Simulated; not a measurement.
**CrBr2: the effect of functional**

CrBr2:

```
Br Cr
1.0
     3.66823   -1.79368    0.00000
     3.66823    1.79368    0.00000
    -0.71201    0.00000    6.33395
Br Cr
2 1
Direct
  0.35423 0.35423 0.76677
  0.64577 0.64577 0.23323
  0.00000 0.00000 0.00000
```

The cell is a database's computed one.

The cell isn't the ideal one: volume scaled by 0.94.

Alike in all runs:

- Program: an electronic-structure code
- Task: single point
- Potentials or basis: all-electron LAPW, scalar-relativistic
- Cutoff: 263 eV (chosen from the basis error)
- Basis error allowed: 0.002 eV/atom
- k mesh: 8 × 8 × 4
- Occupations: fermi-dirac, width 0.05 eV
- Spin: collinear spin, ferromagnetic start
- Starting moments: [0.0, 0.0, 3.0] μB

| functional | gap on the mesh (eV) | pressure (GPa) | largest force (eV/Å) |
| --- | --- | --- | --- |
| LDA | 0.28 | -2.1 | 0.17 |
| PBEsol | ? | ? | ? |
| r2SCAN | 1.11 | 2.0 | 0.38 |

**Question.** What does the run with functional PBEsol give?

**Answer.** gap on the mesh 0.42 eV; pressure -0.1 GPa; largest force 0.06 eV/Å.

Caveats: this functional lacks dispersion, which binds the layers, so the pressure and a relaxed spacing across them are unreliable (some runs).

A k mesh can miss the band edges.

Wall times with 3 atoms in the input: PBEsol single point, 33 s; LDA single point, 33 s; r2SCAN single point, 45 s. They ran on 4 threads of Intel Xeon Platinum 8259CL (Skylake/Cascade Lake). The times give a sense of scale, and aren't a controlled comparison. The hosts were shared, and the program was a development build.
